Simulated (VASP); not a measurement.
Here is a VASP 6.6.1 calculation.

The input INCAR:

```
SYSTEM = MnCrAs
PREC = Accurate
ENCUT = 520
EDIFF = 1E-6
ISMEAR = -1
SIGMA = 0.05
LREAL = .False.
LASPH = .True.
NELM = 100
ALGO = Normal
ISIF = 2
LWAVE = .False.
LCHARG = .False.
ISPIN = 2
MAGMOM = 0 0 4 4 3 3
LORBIT = 11
LMAXMIX = 4
GGA = PE
NBANDS = 43
```

Contents of KPOINTS:

```
Automatic mesh
0
Gamma
  8 8 5
  0 0 0
```

File POSCAR:

```
MnCrAs
1.0
    3.5779930000      0.0000000000      0.0000000000
    0.0000000000      3.5779930000      0.0000000000
    0.0000000000      0.0000000000      6.1262650000
As Mn Cr
2 2 2
Direct
    0.5000000000      0.0000000000      0.7280640000
    0.0000000000      0.5000000000      0.2719360000
    0.5000000000      0.5000000000      0.0000000000
    0.0000000000      0.0000000000      0.0000000000
    0.5000000000      0.0000000000      0.3347100000
    0.0000000000      0.5000000000      0.6652900000
```

Contents of KPOINTS_OPT:

```
path GXMGZRAZ,XR,MA
20
line-mode
reciprocal
 0.0000000000  0.0000000000  0.0000000000  G
 0.0000000000  0.5000000000  0.0000000000  X

 0.0000000000  0.5000000000  0.0000000000  X
 0.5000000000  0.5000000000  0.0000000000  M

 0.5000000000  0.5000000000  0.0000000000  M
 0.0000000000  0.0000000000  0.0000000000  G

 0.0000000000  0.0000000000  0.0000000000  G
 0.0000000000  0.0000000000  0.5000000000  Z

 0.0000000000  0.0000000000  0.5000000000  Z
 0.0000000000  0.5000000000  0.5000000000  R

 0.0000000000  0.5000000000  0.5000000000  R
 0.5000000000  0.5000000000  0.5000000000  A

 0.5000000000  0.5000000000  0.5000000000  A
 0.0000000000  0.0000000000  0.5000000000  Z

 0.0000000000  0.5000000000  0.0000000000  X
 0.0000000000  0.5000000000  0.5000000000  R

 0.5000000000  0.5000000000  0.0000000000  M
 0.5000000000  0.5000000000  0.5000000000  A
```

Potentials or basis: VASP PAW PBE potentials, release 64 (As, Mn_pv, Cr_pv).

Command:

```sh
$ cat potpaw_PBE.64/As/POTCAR potpaw_PBE.64/Mn_pv/POTCAR potpaw_PBE.64/Cr_pv/POTCAR > POTCAR
$ mpirun -np 1 vasp_std > vasp.out
```

(1) What does it give for the largest force?

(2) Predict the site moments.

Results:

(1) 0.245 eV/Å.

(2) As -0.07; Mn +1.61; Cr +1.33 μB.

Caveat: only a ferromagnetic start was run, and an antiferromagnetic order may lie lower in energy.

Time and hardware: the PBE band structure behind this (6 atoms in its input) needed 19 min (wall time) on one MPI rank of Intel Xeon Platinum 8259CL (Skylake/Cascade Lake). The host was shared with other jobs.
